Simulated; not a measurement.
The system is ScF3.

```
CELL_PARAMETERS angstrom
4.01245 0.00000 0.00000
0.00000 4.01245 0.00000
0.00000 0.00000 4.01245
ATOMIC_POSITIONS crystal
Sc 0.00000 0.00000 0.00000
F 0.00000 0.00000 0.50000
F 0.00000 0.50000 0.00000
F 0.50000 0.00000 0.00000
```

Base run:

| Item | Value |
| --- | --- |
| Program | unnamed code |
| Functional | PBEsol |
| Potentials or basis | all-electron LAPW, scalar-relativistic |
| Cutoff | 355 eV |
| Density cutoff | 1421 eV |
| Basis error allowed | 0.002 eV/atom |
| k mesh | 7 × 7 × 7 |
| Occupations | fermi-dirac, width 0.05 eV |
| Spin | no spin polarisation |

Its results: band gap on the k mesh 6.32 eV, indirect (least direct gap 6.82 eV); pressure 0.6 GPa.

Task: The run is repeated on the same cell with these changes: functional from PBEsol to LDA. What comes out?

Result: Band gap on the k mesh 6.24 eV, indirect (least direct gap 6.75 eV); pressure -2.9 GPa.

LDA binds more tightly than PBEsol, so the same cell stands under less pressure.

A k mesh can miss the band edges.

Not every run made on this cell is shown here.

Wall time of the runs with 4 atoms in the input: LDA band structure, 12 s on 2 threads of Arm Neoverse V1; PBEsol band structure, 22 s on 2 threads of Intel Xeon at 2.5 GHz (Skylake/Cascade Lake). Each time covers all that its run computed. The hosts were shared, and the program was a development build.
